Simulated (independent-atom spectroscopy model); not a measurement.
Simulated for a thin foil from relativistic binary-encounter-Bethe cross sections with tabulated yields, Coster-Kronig feeding and branching; no absorption or detector response. Only a fixed set of main lines is modelled (Kα, Kβ; from Sc Lℓ, Lη, Lα, Lβ1-4,6,15, Lγ1-3; from Gd Mα and Mβ, which are rough), and Siegbahn partners within 80 eV are merged at their weighted mean. Lines under 0.5 % are left out. Conditions: 60 keV beam, spectrum up to 20 keV.

**Question.** Which composition gives this spectrum?

| energy (keV) | relative intensity |
| --- | --- |
| 2.010 | 32.6 |
| 2.136 | 1.4 |
| 2.307 | 100.0 |
| 2.464 | 6.2 |
| 3.045 | 1.2 |
| 3.443 | 32.7 |
| 3.663 | 13.7 |
| 3.734 | 5.7 |
| 3.905 | 3.9 |
| 4.132 | 1.7 |
| 4.376 | 1.1 |

In this model the signal per atom, relative to the largest, is 0.977 for the peak at 2.010, 1.00 for the peak at 2.307, 0.981 for the peak at 3.443.

A. SnPS₃
B. Sn₂P₃S
C. SnP₂S₆
D. Sn₂P₂S

**Answer.** A. Assignments: 2.010 P Kα1,2, 2.136 P Kβ1,3, 2.307 S Kα1,2, 2.464 S Kβ1,3, 3.045 Sn Lℓ, 3.443 Sn Lα1,2, 3.663 Sn Lβ1, 3.734 Sn Lβ3,4, 3.905 Sn Lβ2,15, 4.132 Sn Lγ1, 4.376 Sn Lγ2,3. Intensity over signal per atom gives P 32.6/0.977 ≈ 33, S 100.0/1.00 ≈ 100, Sn 32.7/0.981 ≈ 33, in the ratio 1 : 3 : 1.
